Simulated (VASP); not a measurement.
SrTl:

```
Sr Tl
1.0
     4.03200    0.00000    0.00000
     0.00000    4.03200    0.00000
     0.00000    0.00000    4.03200
Sr Tl
1 1
Cartesian
  3.8473 0.1226 3.8379
  2.2007 1.8934 2.2101
```

The cell isn't the ideal one: all atoms moved at random, sigma 0.15 Å a component.

* Program: VASP 6.6.1
* Task: relaxation of cell and atoms
* Functional: r2SCAN
* Dispersion: D3(BJ)
* Potentials or basis: VASP PAW PBE potentials, release 64 (Sr_sv, Tl_d)
* Cutoff: 600 eV
* k mesh: 5 × 5 × 5
* Occupations: methfessel-paxton, width 0.1 eV
* Spin: no spin polarisation

At the start: pressure 3.4 GPa; volume 32.77 Å³/atom.

Task: Where does the relaxation end?

Result: Over 19 steps the energy falls by 243.0 meV/atom and the volume is 32.65 Å³/atom (-0.4 %); space group P4/mmm (No. 123, to 0.05 Å).

Step by step:
| step | energy change (eV) | largest force (eV/Å) | pressure (GPa) | volume (Å³) |
| --- | --- | --- | --- | --- |
| 1 | 0.0000 | 1.7806 | 3.38 | 65.55 |
| 2 | -0.2565 | 0.5132 | -1.08 | 72.21 |
| 3 | -0.2579 | 0.4612 | -1.32 | 72.83 |
| 4 | -0.3040 | 0.4310 | -0.70 | 70.33 |
| 5 | -0.3547 | 0.2864 | 1.88 | 63.61 |
| 6 | -0.3795 | 0.1943 | 1.66 | 63.64 |
| 7 | -0.4172 | 0.1037 | 1.30 | 63.67 |
| 8 | -0.4350 | 0.0841 | 0.26 | 65.53 |
| 9 | -0.4391 | 0.0680 | -0.61 | 67.43 |
| 10 | -0.4393 | 0.0703 | -0.49 | 67.14 |
| 11 | -0.4459 | 0.0585 | -0.38 | 66.75 |
| 12 | -0.4748 | 0.0186 | -0.06 | 65.53 |
| 13 | -0.4540 | 0.0736 | 1.25 | 62.86 |
| 14 | -0.4841 | 0.0124 | 0.37 | 64.60 |
| 15 | -0.4837 | 0.0237 | -0.12 | 65.47 |
| 16 | -0.4854 | 0.0181 | 0.13 | 65.01 |
| 17 | -0.4859 | 0.0115 | -0.03 | 65.38 |
| 18 | -0.4859 | 0.0111 | -0.04 | 65.39 |
| 19 | -0.4860 | 0.0072 | 0.01 | 65.29 |

Final structure:
```
CELL_PARAMETERS angstrom
3.78769 -0.00100 -0.00008
0.00170 4.55085 0.00191
0.00041 -0.00126 3.78786
ATOMIC_POSITIONS crystal
Sr 0.99971 0.00009 0.99964
Tl 0.50029 0.49991 0.50036
```

Caveat: the PAW data sets were made with another functional, which shifts forces and pressure a little; pairwise dispersion overbinds metals, which lowers pressure and volume.

The r2SCAN+D3(BJ) cell relaxation behind this (2 atoms in its input) took 16 min of wall time on one MPI rank of Intel Xeon 6975P-C (Granite Rapids). Command: `mpirun -np 1 vasp_std > vasp.out`. The host was shared, so the time is rough.
